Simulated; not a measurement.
## Replacing K by Cs in K2PdCl4

```yaml
crystal:
  lattice:
    - [7.11293, 0.00000, 0.00000]
    - [0.00000, 7.11293, 0.00000]
    - [0.00000, 0.00000, 4.13024]
  atoms:
    - { symbol: Cl, position: [0.23214, 0.23214, 0.00000] }
    - { symbol: Cl, position: [0.76786, 0.23214, 0.00000] }
    - { symbol: Cl, position: [0.76786, 0.76786, 0.00000] }
    - { symbol: Cl, position: [0.23214, 0.76786, 0.00000] }
    - { symbol: K, position: [0.00000, 0.50000, 0.50000] }
    - { symbol: K, position: [0.50000, 0.00000, 0.50000] }
    - { symbol: Pd, position: [0.00000, 0.00000, 0.00000] }
```

Method: r2SCAN, PAW datasets, plane waves to 500 eV, 4×4×6 Γ-centred mesh, gaussian occupations of width 0.164 eV. Spin: none. Single points at fixed atoms.

Now every K is replaced by Cs on the same fractional sites, and the cell goes from 29.85 to 31.06 Å³ an atom (a = 7.208 Å, b = 7.208 Å, c = 4.185 Å, α = 90.00°, β = 90.00°, γ = 90.00°; 4×4×6 Γ-centred mesh, fermi-dirac occupations of width 0.100 eV).

How do gap, charges, pressure and binding respond?

The runs give:

| quantity | K2PdCl4 | Cs$_{2}$PdCl$_{4}$ |
| --- | --- | --- |
| gap on the mesh (eV) | 1.67 | 1.61 |
| pressure (GPa) | -0.7 | 2.8 |
| formation energy (eV/atom) | -1.621 | -1.574 |

Mean Bader charges in e: K +0.87 becomes Cs +0.85; Cl -0.60 → -0.58, Pd +0.64 → +0.64. Cs is about as electronegative as K (Pauling 0.79 against 0.82), and the charges barely move. The gap on the mesh goes from 1.67 to 1.61 eV.

Origins: K2PdCl4, a database entry at a slightly scaled volume; Cs2PdCl4, a known structure type with other elements put in, at an estimated volume. An invented cell need not be a known compound.

Caveats: atoms and cells are not relaxed; wide smearing; pressure is positive in compression; a dash marks a value that doesn't apply or isn't given.

Of two timed runs behind this (inputs of 7 atoms), the shorter took 49 s of wall time and the longer 92 s, on one thread (processor not recorded). The program was a development build.
